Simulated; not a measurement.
RuS₂, one structure, two calculations

Cell: a Materials Project structure (computed, not necessarily an observed phase).

```cif
data_RuS2
_symmetry_space_group_name_H-M 'Pa-3'
_symmetry_Int_Tables_number 205
_cell_length_a 5.6306
_cell_length_b 5.6306
_cell_length_c 5.6306
_cell_angle_alpha 90.000
_cell_angle_beta 90.000
_cell_angle_gamma 90.000
loop_
_atom_site_label
_atom_site_type_symbol
_atom_site_symmetry_multiplicity
_atom_site_Wyckoff_symbol
_atom_site_fract_x
_atom_site_fract_y
_atom_site_fract_z
Ru Ru 4 a 0.0000 0.5000 0.5000
S S 8 c 0.3882 0.1118 0.8882
```

One atom of each set is listed.

First run. Computed with an electronic-structure code: DFT, PBE, plane waves and PAW, scalar-relativistic, collinear spin, 420 eV cutoff, Γ-centred 5×5×5 k-points, Fermi–Dirac smearing 0.02 eV. Start moments as typed (μB): 2 on each Ru, none on the rest.

```json
{"site": "Ru", "V_zz (10²¹ V/m²)": "-4.71", "η": "0.00"}
{"site": "S", "V_zz (10²¹ V/m²)": "14.59", "η": "0.00"}
```

Second run. The same atoms and settings, except that the cutoff is 550 eV.

Question: Given the first result, estimate the second.

Answer: 

```
site   V_zz     η  change of V_zz
  Ru  -4.70  0.00           +0.01
   S  14.59  0.00            0.00
```

No V_zz moves by more than 0.01.

Without spin–orbit coupling (the program notes it for Ru) the gradients can shift by some per cent, and by up to a factor of two, as the program warns. With these PAW files V_zz is typically within 2 to 3 % of all-electron values, but misses above 10 % occur on Ru. The start moments die out, and the run ends without spin.

Of two timed runs behind this (inputs of 12 atoms), the shorter took 15 s of wall time and the longer 20 s, on one thread of Intel Xeon 6975P-C (Granite Rapids). Launch command: `dft run input.yaml --threads 1 --pin off --max-ram 3072MiB --backend cpu --events-out ev --progress --plain --runs-dir out`. The hosts were shared, so the times are rough. The program was a development build.
